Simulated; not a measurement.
## Quasiparticle gap against Kohn-Sham gap

All results are calculated. One-shot G0W0 at finite bands, cutoff and k mesh (short of the basis limit), each kind of level from its own valence top (v1 top filled band, c1 lowest empty), gaps over mesh points, spin-unpolarised plane waves, a sheet repeats along a and b.

Settings of every row: periodic directions 3; starting functional PBE; spin orbit no; potentials PAW; wave cutoff 420 eV; smearing width 0 eV; frequency model contour deformation.

Limits: cells from prototypes or lists of computed structures, which needn't be the stable phases (all rows).

Limits of some rows: filled d shell, gap may lie low (Cd2TeSe, ZnCdSe2, ZnGaAsSe, InSe); gaps lack spin-orbit coupling (Cd2TeSe, ZnCdSe2, ZnGaAsSe, MoSe2, PbSe, InSe, WSe2, YHSe, MgSe); screening not settled on the k mesh (Cd2TeSe, Si, ZnCdSe2, ZnGaAsSe, MoSe2).

Each row is one crystal; x is the Kohn-Sham gap, y the quasiparticle gap.

| row | formula | space group | k mesh | empty bands | screening cutoff (eV) | Kohn-Sham gap (eV) | quasiparticle gap (eV) |
| --- | --- | --- | --- | --- | --- | --- | --- |
| 1 | Cd2TeSe | P3m1 (156) | 6x6x2 | 382 | 120 | 0.212 | 0.713 |
| 2 | Si | P6_3/mmc (194) | 6x6x2 | 303 | 140 | 0.422 | 0.894 |
| 3 | ZnCdSe2 | P3m1 (156) | 6x6x2 | 307 | 120 | 0.716 | 1.486 |
| 4 | ZnGaAsSe | R3m (160) | 4x4x4 | 272 | 120 | 0.759 | 1.609 |
| 5 | MoSe2 | R3m (160) | 6x6x6 | 184 | 120 | 0.944 | 1.206 |
| 6 | PbSe | Cmcm (63) | 4x4x4 | 339 | 120 | 1.154 | ? |
| 7 | InSe | C2/m (12) | 4x4x4 | 317 | 120 | 1.220 | 1.804 |
| 8 | WSe2 | P-6m2 (187) | 6x6x2 | 501 | 220 | 1.376 | 1.755 |
| 9 | YHSe | P-6m2 (187) | 6x6x4 | 188 | 140 | 1.558 | 2.452 |
| 10 | MgSe | F-43m (216) | 6x6x6 | 85 | 80 | 2.646 | 3.998 |

Question: what quasiparticle gap should PbSe (row 6) have?

Worked estimate. Try a straight line of the one gap on the other. The means are 1.0948 and 1.7686; the sums about them are S_xx = 4.227 and S_xy = 5.541, so the slope is 1.31, and the standard deviation about the line is 0.260 eV. Row 6 has x = 1.154, so y = 1.7686 + 1.31 × (1.154 − 1.0948) = 1.846 eV.

The calculation gave 1.470 eV. The line lies 0.376 eV too high, within two standard deviations. The line sums up these rows; it is no general law.

Time and hardware: 10 timed runs behind this (inputs of 2 to 4 atoms) took 40 s to 20 min of wall time each (median 9.7 min), on 2 threads of various Arm Neoverse and Intel Xeon processors. Launch command of the longest: `dft run input.yaml --threads 2 --pin off --max-ram 2211MiB --backend cpu --events-out ev --progress --plain --runs-dir out`. The hosts were shared with other jobs. The program was a development build.
